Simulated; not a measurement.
# TaP (I4_1md): further runs

Runs on TaP. Level: PBE. Tasks: single point.

Everything below comes from runs of the program. Logs are shortened: lines on timing, memory, paths and dates and some standing lists are left out, and cuts for length are marked.

### 1 The crystal as given

The structure is tetragonal, space group I4_1md (No. 109). Conventional cell: a = 3.325 Å, b = 3.325 Å, c = 11.401 Å, α = 90.00°, β = 90.00°, γ = 90.00°. Ta (site symmetry 2mm) has 6 P at 2.53 to 2.54 Å as nearest neighbours. Around P (site symmetry 2mm) lie 6 Ta at 2.53 to 2.54 Å.

The cell is a database's computed one.

### 2 Single point, PBE

input.yaml reads:

```yaml
crystal:
  lattice:
    - [-1.6624996, 1.6624996, 5.70069652]
    - [1.6624996, -1.6624996, 5.70069652]
    - [1.6624996, 1.6624996, -5.70069652]
  atoms:
    - { symbol: Ta, position: [0.74958442, 0.74958442, 0.0] }
    - { symbol: Ta, position: [0.49958442, 0.99958442, 0.5] }
    - { symbol: P, position: [0.16641757, 0.16641757, 0.0] }
    - { symbol: P, position: [0.91641757, 0.41641757, 0.5] }
hamiltonian:
  xc: pbe
  pseudopotentials: { kind: paw }
kpoints:
  mp_grid: { grid: [11, 11, 11] }
scf:
  occupations: { method: gaussian, width: 0.013 }
output:
  forces: true
  stress: true
  eigenvalues: true
```

Potentials or basis: built-in PAW.

Launch:

```sh
$ dft run input.yaml --threads 2 --pin off --max-ram 5632MiB --backend cpu --events-out ev --progress --plain --runs-dir out
```

What it wrote:

```text
Warning: RAYON_NUM_THREADS=2 ignored (pool sized by the plan → 2); use --threads N
basis.fft_grid_basis auto: the FFT boxes are laid along the combinations [[1, 0, 1], [0, 1, 1], [0, 0, 1]] of the cell's own vectors, 3.325, 3.325 and 6.167 Å long. The dense box has 24×24×45 points. Along the cell's own vectors, as sized, it would have 45×45×45, 3.52 times as many. Of the 8 symmetry operations that the crystal satisfies within crystal.symmetry.tolerance (time reversal apart; of a slab, those that keep its plane) the dense box along the cell's own vectors carries 8, and the one as laid loses 6 of those. basis.fft_grid_basis: typed keeps the cell's own vectors: state it where this run's energies or levels are differenced outside the engine with another run's, or held beside a run that keeps those vectors.
Engine: dft, aarch64-unknown-linux-gnu
Pseudopotentials: kind: paw
Pseudopotential: Ta, paw, valence charge 13, recommended cutoff 420 eV (normal), Ta.paw
Pseudopotential: P, paw, valence charge 5, recommended cutoff 420 eV (normal), P.paw
Functional definition: PBE
  parameter kappa = 0.804
  parameter beta = 0.06672455060314922
  exchange = pbe_x(kappa = kappa, mu = beta*pi^2/3)
  correlation = pbe_c(beta = beta)
Crystal: 4 atoms, lattice volume = 63.025 Å³
Basis set: ecut = 420 eV, 1215 PW (Γ), FFT grids on a1+a3, a2+a3, a3, exchange–correlation on 48×48×90 points (8 copies of the dense FFT grid, shifted against one another)
Bands: 22, of which v1, the nominal top of the filled ones, is band 18 counted from 1 (17 counted from 0)
Symmetry: 8 space group operations
Space group: I41md (ITA 109), of the structure as read, at distance tolerance 4.0e-5 Å
k-points: 126 of 1331 (time reversal used)
Non-local potential: Ta, projectors of the file, l = 0: 3, l = 1: 2, l = 2: 2, l = 3: 1
Non-local potential: P, projectors of the file, l = 0: 2, l = 1: 2, l = 2: 2
PAW form: soft (Blöchl's): semilocal exchange-correlation on the pseudo side does not see the compensation charge
PAW one-centre angular grid: Ta, 590 points (default); XC on 64 Gauss nodes
PAW one-centre angular grid: P, 110 points (default); XC on 64 Gauss nodes
Initial density: superposition of atomic densities (neutral atoms: chi_scale 0, normalization atom), corrected by the library's trained network
Initial wavefunctions: pseudopotential atomic-orbital guess
Functional: x = pbe(κ = 0.804, μ = 0.2195149727645171), c = pbe(β = 0.06672455060314922)
SCF iter   1: F=—  HF=-21379.707621 eV  |F-HF|=—  |Δ(HF+E_count)|=         —  Δρ=8.17e-3  dr2=3.63e-2  ethr=1.77e-3  ⟨swp⟩=6.1  Hψ=14590  notcnv=0
preconditioner: auto → none  [insulator: Δε(μ)=0.025 eV  Ē_g=7.235 eV  σ=0.013 eV  W_gap=0.82  n_scr=12 (ndim 8)  ℏωp=20.9 eV  f_vac=0.000  D(μ)=0.43/eV (n_scr^D=2)  ε∞_Penn≈9.4]
SCF iter   2: F=—  HF=-21379.702728 eV  |F-HF|=—  |Δ(HF+E_count)|=   4.89e-3  Δρ=3.27e-3  dr2=2.62e-3  ethr=1.01e-4  ⟨swp⟩=3.1  Hψ=5438  notcnv=0
SCF iter   3: F=—  HF=-21379.703670 eV  |F-HF|=—  |Δ(HF+E_count)|=   9.42e-4  Δρ=1.19e-3  dr2=3.27e-4  ethr=7.29e-6  ⟨swp⟩=2.0  Hψ=3260  notcnv=0
SCF iter   4: F=—  HF=-21379.703856 eV  |F-HF|=—  |Δ(HF+E_count)|=   1.87e-4  Δρ=8.41e-5  dr2=1.90e-6  ethr=9.07e-7  ⟨swp⟩=2.6  Hψ=4053  notcnv=0
SCF iter   5: F=—  HF=-21379.703855 eV  |F-HF|=—  |Δ(HF+E_count)|=   9.30e-7  Δρ=1.57e-5  dr2=6.07e-8  ethr=5.28e-9  ⟨swp⟩=2.0  Hψ=4763  notcnv=0
SCF iter   6: F=-21379.703855 eV  HF=-21379.703855 eV  |F-HF|=1.87e-9  |Δ(HF+E_count)|=   2.75e-8  Δρ=2.72e-6  dr2=3.70e-9  ethr=1.69e-10  ⟨swp⟩=2.0  Hψ=10001  notcnv=0
SCF 1 converged in 6 iterations: F = -21379.703855 eV  dr2 = 3.70e-9
SCF converged after 6 iterations
Free energy (F): -21379.703855 eV
Harris-Foulkes:  -21379.703855 eV  (|F-HF|=1.87e-9)
Internal energy: -21379.703769 eV  (E = F + TS)
E sigma→0 (E₀):  -21379.703812 eV
Entropy (-TS):   -0.000086 eV (-0.022 meV/atom)
Fermi energy:    16.031986 eV
--- Per-component energies (eV) ---
  E_band       = -210.171055
  E_kinetic    = 880.277295
  E_local      = -1407.388539  (includes V_loc(G=0)·N_el)
  E_nonlocal   = 96.319122
  E_hartree    = 499.251876
  E_xc         = -564.418222
  E_vxc        = -535.697687  (∫ρ·V_xc dr)
  E_paw        = -17932.573662  (= ΣΔE_a)
  E_vpaw       = -242.185446  (= ΣTr[D̂ρ^β])
  E_aug_tail   = 0.000315  (compensation charges beyond the density's cutoff)
  E_ewald      = -2951.171955
  E_smearing   = -0.000086  (= −TS)
  E_closure    = -0.000000  (closes the sum)
  Σ components = -21379.703855   (vs F -21379.703855, Δ=0.00e0)
--- Forces (eV/Å), atoms counted from 1 ---
  atom   1  Ta    -0.00000000     0.00000000    -0.01295813
  atom   2  Ta     0.00000000     0.00000000    -0.01295813
  atom   3  P     -0.00000000     0.00000000     0.01296007
  atom   4  P      0.00000000     0.00000000     0.01296007
  max |Σ_I F_I| component: 3.87e-6 eV/Å
--- Stress (GPa, compression-positive) ---
        1.939532       0.000000      -0.000000
        0.000000       1.939532       0.000000
       -0.000000       0.000000       1.241395
  P = ⅓ Tr σ = 1.7068 GPa (17.068 kbar)
--- Band table (eV; the first three rows and the last of 126) ---
  k-point 0: bands = ["-51.9834", "-51.9678", "-18.6803", "-18.5317", "-18.5317", "-18.3906", "-18.3906", "-18.3516", "2.3249", "5.1081", "8.9818", "12.6481", "13.4939", "13.4939", "13.5377", "14.0488", "14.3972", "14.3972", "17.0877", "18.0341", "18.6119", "19.2010"]
  k-point 1: bands = ["-51.9820", "-51.9670", "-18.6714", "-18.5507", "-18.5460", "-18.4100", "-18.4050", "-18.3498", "2.5710", "5.2064", "9.1122", "12.2627", "13.1938", "13.2666", "13.2816", "13.8704", "14.5416", "14.7324", "16.6752", "17.3715", "18.7256", "18.8854"]
  k-point 2: bands = ["-51.9780", "-51.9650", "-18.6537", "-18.5993", "-18.5769", "-18.4553", "-18.4420", "-18.3527", "3.2483", "5.4082", "9.5960", "11.3314", "12.0871", "12.5702", "12.7559", "14.0900", "15.0463", "15.1936", "16.3317", "16.4625", "18.2824", "19.4823"]
  k-point 125: bands = ["-51.9752", "-51.9749", "-18.5643", "-18.5359", "-18.5181", "-18.5085", "-18.3994", "-18.3828", "3.5096", "3.5352", "11.3367", "11.4438", "12.4920", "12.8165", "13.0660", "13.5009", "14.7593", "15.3092", "17.1218", "17.9661", "18.3985", "18.8534"]
```

Wall time 8.6 s (2 threads of Arm Neoverse V1, shared host); peak memory 0.45 GiB.

Results:

* Free energy: -21379.7039 eV
* Pressure: 1.7 GPa
* Largest force: 0.013 eV/Å
* Band gap on the k mesh: none (metal or under the smearing width)

Forces in eV/Å, atoms in the order of the input:
```
Ta   0.000  0.000 -0.013
Ta   0.000  0.000 -0.013
P    0.000  0.000  0.013
P    0.000  0.000  0.013
```

Levels at points of the mesh, in eV from the Fermi level:
| k point | band 16 | band 17 | band 18 | band 19 | band 20 | band 21 |
| --- | --- | --- | --- | --- | --- | --- |
| (0.00, 0.00, 0.00) | -1.98 | -1.63 | -1.63 | 1.06 | 2.00 | 2.58 |

### 3 Single point, PBE

input.yaml: that of step 2 with these lines changed.

```diff
@@ -16,3 +16,3 @@
 scf:
-  occupations: { method: gaussian, width: 0.013 }
+  occupations: { method: gaussian, width: 0.014 }
 output:
```

Potentials or basis: built-in PAW.

Launch:

```sh
$ dft run input.yaml --threads 2 --pin off --max-ram 5632MiB --backend cpu --events-out ev --progress --plain --runs-dir out
```

Run time: 8.5 s. Hardware: 2 threads of Arm Neoverse V1, shared host; peak memory 0.45 GiB.

The run converged. Its results:

```
Free energy            : -21379.7039 eV
Pressure               : 1.7 GPa
Largest force          : 0.013 eV/Å
Band gap on the k mesh : none (metal or under the smearing width)
```

Forces on the atoms (eV/Å):
```
Ta   0.000  0.000 -0.013
Ta   0.000  0.000 -0.013
P    0.000  0.000  0.013
P    0.000  0.000  0.013
```

Stress tensor (GPa, compression positive):
```
1.94 0.00 0.00
0.00 1.94 0.00
0.00 0.00 1.24
```

Levels at points of the mesh, in eV from the Fermi level:
| k point | band 16 | band 17 | band 18 | band 19 | band 20 | band 21 |
| --- | --- | --- | --- | --- | --- | --- |
| (0.00, 0.00, 0.00) | -1.98 | -1.63 | -1.63 | 1.06 | 2.00 | 2.58 |

### 4 Single point, PBE

input.yaml: that of step 3 with these lines changed.

```diff
@@ -16,3 +16,3 @@
 scf:
-  occupations: { method: gaussian, width: 0.014 }
+  occupations: { method: gaussian, width: 0.015 }
 output:
```

Potentials or basis: built-in PAW.

Launch:

```sh
$ dft run input.yaml --threads 2 --pin off --max-ram 5632MiB --backend cpu --events-out ev --progress --plain --runs-dir out
```

What it wrote:

```text
Warning: RAYON_NUM_THREADS=2 ignored (pool sized by the plan → 2); use --threads N
basis.fft_grid_basis auto: the FFT boxes are laid along the combinations [[1, 0, 1], [0, 1, 1], [0, 0, 1]] of the cell's own vectors, 3.325, 3.325 and 6.167 Å long. The dense box has 24×24×45 points. Along the cell's own vectors, as sized, it would have 45×45×45, 3.52 times as many. Of the 8 symmetry operations that the crystal satisfies within crystal.symmetry.tolerance (time reversal apart; of a slab, those that keep its plane) the dense box along the cell's own vectors carries 8, and the one as laid loses 6 of those. basis.fft_grid_basis: typed keeps the cell's own vectors: state it where this run's energies or levels are differenced outside the engine with another run's, or held beside a run that keeps those vectors.
[... 7 set-up lines as earlier in the session ...]
[... 52 lines left out ...]
  max |Σ_I F_I| component: 3.81e-6 eV/Å
--- Stress (GPa, compression-positive) ---
        1.938665      -0.000000      -0.000000
       -0.000000       1.938665       0.000000
       -0.000000       0.000000       1.244081
  P = ⅓ Tr σ = 1.7071 GPa (17.071 kbar)
--- Band table (eV; the first three rows and the last of 126) ---
  k-point 0: bands = ["-51.9835", "-51.9679", "-18.6803", "-18.5318", "-18.5318", "-18.3906", "-18.3906", "-18.3516", "2.3250", "5.1081", "8.9818", "12.6481", "13.4939", "13.4939", "13.5377", "14.0488", "14.3972", "14.3972", "17.0877", "18.0341", "18.6118", "19.2010"]
  k-point 1: bands = ["-51.9820", "-51.9671", "-18.6714", "-18.5507", "-18.5460", "-18.4101", "-18.4050", "-18.3499", "2.5710", "5.2064", "9.1122", "12.2627", "13.1938", "13.2666", "13.2816", "13.8704", "14.5416", "14.7323", "16.6752", "17.3715", "18.7256", "18.8854"]
  k-point 2: bands = ["-51.9780", "-51.9650", "-18.6537", "-18.5993", "-18.5769", "-18.4553", "-18.4421", "-18.3527", "3.2483", "5.4082", "9.5960", "11.3314", "12.0871", "12.5702", "12.7559", "14.0900", "15.0463", "15.1936", "16.3317", "16.4625", "18.2824", "19.4823"]
  k-point 125: bands = ["-51.9753", "-51.9750", "-18.5643", "-18.5360", "-18.5182", "-18.5085", "-18.3995", "-18.3829", "3.5096", "3.5352", "11.3367", "11.4438", "12.4920", "12.8165", "13.0660", "13.5009", "14.7593", "15.3092", "17.1217", "17.9661", "18.3985", "18.8534"]
```

Wall time 8.3 s (2 threads of Arm Neoverse V1, shared host); peak memory 0.45 GiB.

What came out:

* Free energy: -21379.7039 eV
* Pressure: 1.7 GPa
* Largest force: 0.013 eV/Å
* Band gap on the k mesh: none (metal or under the smearing width)

Forces on the atoms (eV/Å):
```
Ta   0.000  0.000 -0.013
Ta   0.000  0.000 -0.013
P    0.000  0.000  0.013
P    0.000  0.000  0.013
```

Stress tensor (GPa, compression positive):
```
1.94 0.00 0.00
0.00 1.94 0.00
0.00 0.00 1.24
```

Levels at points of the mesh, in eV from the Fermi level:
```tsv
k point	band 14	band 15	band 16	band 17	band 18	band 19	band 20	band 21	band 22
(0.00, 0.00, 0.00)	-2.54	-2.49	-1.98	-1.63	-1.63	1.06	2.00	2.58	3.17
```

### 5 The runs side by side

| smearing | gap on the mesh (eV) | pressure (GPa) | largest force (eV/Å) |
| --- | --- | --- | --- |
| gaussian 0.013 eV | none | 1.7 | 0.01 |
| gaussian 0.014 eV | none | 1.7 | 0.01 |
| gaussian 0.015 eV | none | 1.7 | 0.01 |

Alike in all rows: task single point; level PBE; potentials or basis built-in PAW; no spin polarisation; cell as given; k mesh 11 × 11 × 11; cutoff (eV) 420.

Every run on the cell as given and a fine mesh finds a metal.

Total energies depend on the potentials used, so only differences within one code and one set of settings carry meaning.
